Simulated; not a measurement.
# CdNi3N: magnetic order and moments

This session on CdNi3N sets out to make a base run at the listed cell, then find which magnetic order is lowest, then follow the energy without spin against volume.

Program: an electronic-structure code. Level of theory: DFT PBE, scalar-relativistic, plane waves, PAW. These are calculated values, not measurements.

## (1) Starting point

The structure is cubic, space group Pm-3m (No. 221). Conventional cell: a = 3.848 Å, b = 3.848 Å, c = 3.848 Å, α = 90.00°, β = 90.00°, γ = 90.00°. Cd (site symmetry m-3m) is surrounded by 12 Ni at 2.72 Å. Ni (site symmetry 4/mmm) has 2 N at 1.92 Å as nearest neighbours. N (site symmetry m-3m) has 6 Ni at 1.92 Å as nearest neighbours.

Structure file:

```
Cd Ni N
1.0
     3.84830    0.00000    0.00000
     0.00000    3.84830    0.00000
     0.00000    0.00000    3.84830
Cd Ni N
1 3 1
Direct
  0.00000 0.00000 0.00000
  0.00000 0.50000 0.50000
  0.50000 0.00000 0.50000
  0.50000 0.50000 0.00000
  0.50000 0.50000 0.50000
```

Source of the structure: the Crystallography Open Database. It is taken as it stands there.

## (2) Quick check of gap, pressure and forces

Contents of input.yaml:

```yaml
crystal:
  lattice:
    - [3.8483, 0.0, 0.0]
    - [0.0, 3.8483, 0.0]
    - [0.0, 0.0, 3.8483]
  atoms:
    - { symbol: Cd, position: [0.0, 0.0, 0.0] }
    - { symbol: Ni, position: [0.0, 0.5, 0.5], spin: 2.0 }
    - { symbol: Ni, position: [0.5, 0.0, 0.5], spin: 2.0 }
    - { symbol: Ni, position: [0.5, 0.5, 0.0], spin: 2.0 }
    - { symbol: "N", position: [0.5, 0.5, 0.5] }
basis:
  ecutwfc: 420
kpoints:
  mp_grid: { grid: [6, 6, 6] }
hamiltonian:
  xc: pbe
scf:
  occupations: { method: gaussian, width: 0.1 }
output:
  forces: true
  stress: true
  eigenvalues: true
  populations: true
magnetization:
  spin_polarized: true
```

Command:

```console
$ dft run input.yaml --threads 1 --pin off --max-ram 2560MiB --backend cpu --events-out ev --progress --plain --runs-dir out
```

The log of the run (excerpt; [...] marks lines left out):

```text
Warning: RAYON_NUM_THREADS=1 ignored (pool sized by the plan → 1); use --threads N
[...]
Pseudopotentials: kind: paw
Pseudopotential: Cd, paw, valence charge 20, recommended cutoff 420 eV (normal), Cd.paw
Pseudopotential: Ni, paw, valence charge 18, recommended cutoff 420 eV (normal), Ni.paw
Pseudopotential: N, paw, valence charge 5, recommended cutoff 420 eV (normal), N.paw
Functional definition: PBE
[...]
Crystal: 5 atoms, lattice volume = 56.991 Å³
Basis set: ecut = 420 eV, 1141 PW (Γ), exchange–correlation on 54×54×54 points (8 copies of the dense FFT grid, shifted against one another)
Bands: 51, of which v1, the nominal top of the filled ones, is band 40 counted from 1 (39 counted from 0)
Symmetry: 48 space group operations
Space group: Pm-3m (ITA 221), of the structure as read, at distance tolerance 3.8e-5 Å
Magnetic group: BNS 221.92 (UNI 1594), of the structure as read, at distance tolerance 3.8e-5 Å
k-points: 20 of 216
[...]
Starting moments: Σ|m| = 6 μB on 3 of 5 sites
[...]
SCF iter   1: F=—  HF=-26154.285787 eV  |F-HF|=—  |Δ(HF+E_count)|=         —  Δρ=1.77e-1 (↑1.77e-1 ↓1.55e-1)  dr2=1.48e0  dr2_m=1.37e1  M=1.222 μB ∫|m|=1.466 μB  β_m=0.30  ethr=1.88e-3  ⟨swp⟩=1.5  Hψ=9007  notcnv=0
[...]
spin=Collinear: Kerker preconditioning applied to the charge; magnetization (m = ρ↑ − ρ↓) channel mixes plain (no charge-response kernel on spin).
[...]
SCF iter  13: F=-26157.925553 eV  HF=-26157.925553 eV  |F-HF|=4.73e-10  |Δ(HF+E_count)|=  3.64e-11  Δρ=6.30e-7 (↑5.81e-7 ↓6.30e-7)  dr2=6.18e-10  dr2_m=5.13e-12  M=-0.000 μB ∫|m|=0.000 μB  ethr=4.28e-12  ⟨swp⟩=7.1  Hψ=8206  notcnv=0
[...]
WARN: the starting moments were not kept: the SCF closed with an absolute magnetisation of 3.8e-6 μB, where they sum to 6 μB in size (3 sites). That is at most 0.1 of that sum. Measured as dr2_m measures the in/out step, that magnetisation stands 6.7e-12 eV from none, at or under the [...]
SCF converged after 13 iterations
Magnetization: -0.0000 μB (39.5000 up, 39.5000 down)
Absolute magnetization: 0.0000 μB (∫|ρ↑−ρ↓|, with the PAW one-centre terms)
Spin contamination: 0.0000 ħ² per cell (⟨S²⟩ above its minimum at these occupations)
Per-site moments (μB) at R_I (Å): [(2.4241033584885126e-8, 1.122478098241579), (-6.312138928947684e-7, 0.7937118750000001), (-6.312138927443613e-7, 0.7937118750000001), (-6.312138927663781e-7, 0.7937118750000001), (-1.2998292072321578e-6, 0.7937118750000001)]
Free energy (F): -26157.925553 eV
[...]
E sigma→0 (E₀):  -26157.918091 eV
Entropy (-TS):   -0.014925 eV (-2.985 meV/atom)
Fermi energy:    17.396458 eV
[...]
--- Forces (eV/Å), atoms counted from 1 ---
  atom   1  Cd     0.00000000     0.00000000     0.00000000
  atom   2  Ni     0.00000000     0.00000000    -0.00000000
  atom   3  Ni    -0.00000000    -0.00000000    -0.00000000
  atom   4  Ni     0.00000000     0.00000000     0.00000000
  atom   5  N      0.00000000    -0.00000000     0.00000000
[...]
--- Stress (GPa, compression-positive) ---
        1.189534       0.000000       0.000000
        0.000000       1.189534       0.000000
        0.000000       0.000000       1.189534
  P = ⅓ Tr σ = 1.1895 GPa (11.895 kbar)
--- Band table (eV; the first three rows and the last of 40) ---
[...]
--- Löwdin populations: 5 sites ---
  site symbol       q [e]    m [muB]
     0     Cd     19.0732     0.0000
     1     Ni     17.6817    -0.0000
     2     Ni     17.6817    -0.0000
     3     Ni     17.6817    -0.0000
     4      N      5.9007    -0.0000
  spilling = 0.012418 (of n_electrons = 79.000000)
```

Run time: 14 s. Hardware: 1 thread of Arm Neoverse V1, shared host; peak memory 0.42 GiB.

Site by site:

```
atom  Löwdin electrons
 Cd1             19.07
 Ni2             17.68
 Ni3             17.68
 Ni4             17.68
  N5              5.90
```

The Löwdin counts miss 0.98 of the 79 electrons, which the atomic orbitals do not span, so they are no charges.

From the probe: pressure 1.2 GPa, largest force 0.00 eV/Å, gap on this mesh none (metal). The gap decides the next run's mesh: 10×10×10 points.

## (3) The base run

Contents of input.yaml:

```yaml
crystal:
  lattice:
    - [3.8483, 0.0, 0.0]
    - [0.0, 3.8483, 0.0]
    - [0.0, 0.0, 3.8483]
  atoms:
    - { symbol: Cd, position: [0.0, 0.0, 0.0] }
    - { symbol: Ni, position: [0.0, 0.5, 0.5] }
    - { symbol: Ni, position: [0.5, 0.0, 0.5] }
    - { symbol: Ni, position: [0.5, 0.5, 0.0] }
    - { symbol: "N", position: [0.5, 0.5, 0.5] }
basis:
  ecutwfc: 420
kpoints:
  mp_grid: { grid: [10, 10, 10] }
hamiltonian:
  xc: pbe
scf:
  occupations: { method: gaussian, width: 0.1 }
output:
  forces: true
  stress: true
  eigenvalues: true
  populations: true
```

Command:

```console
$ dft run input.yaml --threads 1 --pin off --max-ram 2560MiB --backend cpu --events-out ev --progress --plain --runs-dir out
```

The log of the run (excerpt; [...] marks lines left out):

```text
Warning: RAYON_NUM_THREADS=1 ignored (pool sized by the plan → 1); use --threads N
[...]
[... 5 set-up lines as earlier in the session ...]
[...]
Crystal: 5 atoms, lattice volume = 56.991 Å³
Basis set: ecut = 420 eV, 1141 PW (Γ), exchange–correlation on 54×54×54 points (8 copies of the dense FFT grid, shifted against one another)
Bands: 48, of which v1, the nominal top of the filled ones, is band 40 counted from 1 (39 counted from 0)
[... 2 set-up lines as earlier in the session ...]
k-points: 56 of 1000
[...]
SCF converged after 7 iterations
Free energy (F): -26157.917322 eV
[...]
E sigma→0 (E₀):  -26157.910284 eV
Entropy (-TS):   -0.014076 eV (-2.815 meV/atom)
Fermi energy:    17.393615 eV
[...]
--- Forces (eV/Å), atoms counted from 1 ---
  atom   1  Cd     0.00000000     0.00000000    -0.00000000
  atom   2  Ni     0.00000000    -0.00000000     0.00000000
  atom   3  Ni     0.00000000    -0.00000000     0.00000000
  atom   4  Ni     0.00000000    -0.00000000     0.00000000
  atom   5  N      0.00000000     0.00000000    -0.00000000
[...]
--- Stress (GPa, compression-positive) ---
        1.189616       0.000000       0.000000
        0.000000       1.189616       0.000000
        0.000000       0.000000       1.189616
  P = ⅓ Tr σ = 1.1896 GPa (11.896 kbar)
--- Band table (eV; the first three rows and the last of 56) ---
[...]
--- Löwdin populations: 5 sites ---
  site symbol       q [e]
     0     Cd     19.0661
     1     Ni     17.6817
     2     Ni     17.6817
     3     Ni     17.6817
     4      N      5.9013
  spilling = 0.012498 (of n_electrons = 79.000000)
```

Run time: 10 s. Hardware: 1 thread of Arm Neoverse V1, shared host; peak memory 0.41 GiB.

Per atom:

| atom | Löwdin electrons |
| --- | --- |
| Cd1 | 19.07 |
| Ni2 | 17.68 |
| Ni3 | 17.68 |
| Ni4 | 17.68 |
| N5 | 5.90 |

The Löwdin counts miss 0.99 of the 79 electrons, which the atomic orbitals do not span, so they are no charges.

This run gives -5231.5821 eV/atom at zero smearing, pressure 1.19 GPa and no gap on the mesh.

## (4) Magnetic start: large parallel starting moments

Contents of input.yaml:

```yaml
crystal:
  lattice:
    - [3.8483, 0.0, 0.0]
    - [0.0, 3.8483, 0.0]
    - [0.0, 0.0, 3.8483]
  atoms:
    - { symbol: Cd, position: [0.0, 0.0, 0.0] }
    - { symbol: Ni, position: [0.0, 0.5, 0.5], spin: 3.5 }
    - { symbol: Ni, position: [0.5, 0.0, 0.5], spin: 3.5 }
    - { symbol: Ni, position: [0.5, 0.5, 0.0], spin: 3.5 }
    - { symbol: "N", position: [0.5, 0.5, 0.5] }
basis:
  ecutwfc: 420
kpoints:
  mp_grid: { grid: [10, 10, 10] }
hamiltonian:
  xc: pbe
scf:
  occupations: { method: gaussian, width: 0.1 }
  lower_state_search: "off"
output:
  forces: true
  stress: true
  eigenvalues: true
  populations: true
magnetization:
  spin_polarized: true
```

Command:

```console
$ dft run input.yaml --threads 1 --pin off --max-ram 2560MiB --backend cpu --events-out ev --progress --plain --runs-dir out
```

The log of the run (excerpt; [...] marks lines left out):

```text
Warning: RAYON_NUM_THREADS=1 ignored (pool sized by the plan → 1); use --threads N
[...]
[... 5 set-up lines as earlier in the session ...]
[...]
Crystal: 5 atoms, lattice volume = 56.991 Å³
Basis set: ecut = 420 eV, 1141 PW (Γ), exchange–correlation on 54×54×54 points (8 copies of the dense FFT grid, shifted against one another)
Bands: 54, of which v1, the nominal top of the filled ones, is band 40 counted from 1 (39 counted from 0)
[... 2 set-up lines as earlier in the session ...]
Magnetic group: BNS 221.92 (UNI 1594), of the structure as read, at distance tolerance 3.8e-5 Å
k-points: 56 of 1000
[...]
Starting moments: Σ|m| = 10.5 μB on 3 of 5 sites
[...]
WARN: the starting moments were not kept: the SCF closed with an absolute magnetisation of 3.9e-6 μB, where they sum to 10.5 μB in size (3 sites). That is at most 0.1 of that sum. Measured as dr2_m measures the in/out step, that magnetisation stands 7.4e-12 eV from none, at or under the [...]
Free energy (F): -26157.917322 eV
[...]
E sigma→0 (E₀):  -26157.910284 eV
Entropy (-TS):   -0.014076 eV (-2.815 meV/atom)
Fermi energy:    17.393665 eV
[...]
--- Forces (eV/Å), atoms counted from 1 ---
  atom   1  Cd    -0.00000000     0.00000000     0.00000000
  atom   2  Ni     0.00000000    -0.00000000     0.00000000
  atom   3  Ni    -0.00000000    -0.00000000     0.00000000
  atom   4  Ni     0.00000000     0.00000000     0.00000000
  atom   5  N      0.00000000    -0.00000000    -0.00000000
[...]
--- Stress (GPa, compression-positive) ---
        1.189228       0.000000       0.000000
        0.000000       1.189228       0.000000
        0.000000       0.000000       1.189228
  P = ⅓ Tr σ = 1.1892 GPa (11.892 kbar)
--- Band table (eV; the first three rows and the last of 112) ---
[...]
--- Löwdin populations: 5 sites ---
  site symbol       q [e]    m [muB]
     0     Cd     19.0661    -0.0000
     1     Ni     17.6817     0.0000
     2     Ni     17.6817     0.0000
     3     Ni     17.6817     0.0000
     4      N      5.9014     0.0000
  spilling = 0.012498 (of n_electrons = 79.000000)
```

Run time: 42 s. Hardware: 1 thread of Arm Neoverse V1, shared host; peak memory 0.5 GiB.

Read-out: -5231.5821 eV/atom at zero smearing, pressure 1.19 GPa and no gap on the mesh. The moments have vanished. The log warns that the starting moments were lost.

## (5) Start: ferrimagnetic in the cell, signs ++-

input.yaml, as its differences from that of step 4:

```diff
@@ -7,5 +7,5 @@
     - { symbol: Cd, position: [0.0, 0.0, 0.0] }
-    - { symbol: Ni, position: [0.0, 0.5, 0.5], spin: 3.5 }
-    - { symbol: Ni, position: [0.5, 0.0, 0.5], spin: 3.5 }
-    - { symbol: Ni, position: [0.5, 0.5, 0.0], spin: 3.5 }
+    - { symbol: Ni, position: [0.0, 0.5, 0.5], spin: 2.0 }
+    - { symbol: Ni, position: [0.5, 0.0, 0.5], spin: 2.0 }
+    - { symbol: Ni, position: [0.5, 0.5, 0.0], spin: -2.0 }
     - { symbol: "N", position: [0.5, 0.5, 0.5] }
```

Command:

```console
$ dft run input.yaml --threads 1 --pin off --max-ram 2560MiB --backend cpu --events-out ev --progress --plain --runs-dir out
```

The log of the run (excerpt; [...] marks lines left out):

```text
Warning: RAYON_NUM_THREADS=1 ignored (pool sized by the plan → 1); use --threads N
[...]
[... 5 set-up lines as earlier in the session ...]
[...]
Crystal: 5 atoms, lattice volume = 56.991 Å³
Basis set: ecut = 420 eV, 1141 PW (Γ), exchange–correlation on 54×54×54 points (8 copies of the dense FFT grid, shifted against one another)
Bands: 51, of which v1, the nominal top of the filled ones, is band 40 counted from 1 (39 counted from 0)
Symmetry: 16 space group operations
Space group: P4/mmm (ITA 123), of the structure as read, at distance tolerance 3.8e-5 Å
Magnetic group: BNS 123.339 (UNI 999), of the structure as read, at distance tolerance 3.8e-5 Å
k-points: 126 of 1000
[...]
Starting moments: Σ|m| = 6 μB on 3 of 5 sites
[...]
WARN: the starting moments were not kept: the SCF closed with an absolute magnetisation of 7.2e-6 μB, where they sum to 6 μB in size (3 sites). That is at most 0.1 of that sum. Measured as dr2_m measures the in/out step, that magnetisation stands 3.0e-11 eV from none, at or under the [...]
Free energy (F): -26157.917322 eV
[...]
E sigma→0 (E₀):  -26157.910284 eV
Entropy (-TS):   -0.014076 eV (-2.815 meV/atom)
Fermi energy:    17.393675 eV
[...]
--- Forces (eV/Å), atoms counted from 1 ---
  atom   1  Cd    -0.00000000     0.00000000     0.00000000
  atom   2  Ni     0.00000000     0.00000000     0.00000000
  atom   3  Ni    -0.00000000     0.00000000     0.00000000
  atom   4  Ni     0.00000000     0.00000000     0.00000000
  atom   5  N      0.00000000     0.00000000     0.00000000
[...]
--- Stress (GPa, compression-positive) ---
        1.189126       0.000000       0.000000
        0.000000       1.189126       0.000000
        0.000000       0.000000       1.189420
  P = ⅓ Tr σ = 1.1892 GPa (11.892 kbar)
--- Band table (eV; the first three rows and the last of 252) ---
[...]
--- Löwdin populations: 5 sites ---
  site symbol       q [e]    m [muB]
     0     Cd     19.0661    -0.0000
     1     Ni     17.6817     0.0000
     2     Ni     17.6817     0.0000
     3     Ni     17.6817     0.0000
     4      N      5.9013     0.0000
  spilling = 0.012498 (of n_electrons = 79.000000)
```

Run time: 82 s. Hardware: 1 thread of Arm Neoverse V1, shared host; peak memory 0.71 GiB.

Result: -5231.5821 eV/atom at zero smearing, pressure 1.19 GPa and no gap on the mesh. The moments have vanished. The log warns that the starting moments were lost.

[end of part 1 of 2]
